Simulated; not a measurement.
Computed with DFT r2SCAN, scalar-relativistic, plane waves, PAW. Settings: cutoff 500 eV, Γ-centred meshes no coarser than 0.19 Å⁻¹ for metals and 0.3 Å⁻¹ for insulators (2π included), Gaussian smearing.

Temperature and zero-point effects are left out. Larger cells and other orderings weren't all tried, so the list isn't exhaustive. The k mesh leaves about 4 meV/atom of noise in metals. No run is spin-polarised.

15 distinct structures were compared, and only named types are asked about.

Q: Which is lower for Cs, the omega or the simple hexagonal structure, and by how much?

A: The omega structure, by 43 meV/atom. It takes 123.2 Å³/atom against 125.1.

Q: Which is lower for Cs, the omega or the dhcp structure, and by how much?

A: The dhcp structure, by 8 meV/atom. It takes 124.2 Å³/atom against 123.2.

Q: Which is lower for Cs, the simple hexagonal or the fcc structure, and by how much?

A: The fcc structure, by 50 meV/atom. It takes 126.9 Å³/atom against 125.1.

Run times: 26 of the runs behind this (r2SCAN cell relaxation) took 5.2 s to 45 min of wall time each (median 1.9 min), on 1 to 2 threads of various Arm Neoverse and Intel Xeon processors (where recorded). Some hosts were shared with other jobs. The program was a development build.
